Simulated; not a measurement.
Crystal: SnAu (Yuanjiangite).

```
Au Sn
1.0
     4.31400    0.00000    0.00000
    -2.15700    3.73603    0.00000
     0.00000    0.00000    5.51200
Au Sn
2 2
Direct
  0.00000 0.00000 0.50000
  0.00000 0.00000 0.00000
  0.66667 0.33333 0.75000
  0.33333 0.66667 0.25000
```

Base run:

| Quantity | Value |
| --- | --- |
| Program | unnamed code |
| Functional | PBEsol |
| Potentials or basis | built-in PAW |
| Cutoff | 420 eV |
| Density cutoff | 1680 eV |
| k mesh | 5 × 5 × 4 |
| Occupations | fermi-dirac, width 0.05 eV |
| Spin | spin-orbit coupling, no magnetisation |

Its results: band gap on the k mesh none (metal or under the smearing width); pressure 0.7 GPa.

Task: The run is repeated on the same cell with these changes: functional from PBEsol to LDA. What comes out?

Result: Band gap on the k mesh none (metal or under the smearing width); pressure -1.9 GPa.

LDA binds more tightly than PBEsol, so the same cell stands under less pressure.

Caveats: the PAW data sets come from PBE, with cores solved anew for the run's functional, which leaves a small shift of forces and pressure.

Not every run made on this cell is shown here.

Wall times with 4 atoms in the input: PBEsol band structure with spin-orbit coupling, 40 s on 2 threads of AMD EPYC 9R45 (Zen 5); LDA band structure with spin-orbit coupling, 97 s on 2 threads of Intel Xeon Platinum 8488C (Sapphire Rapids). Each time covers all that its run computed. The hosts were shared, so the times are rough. The program was a development build.
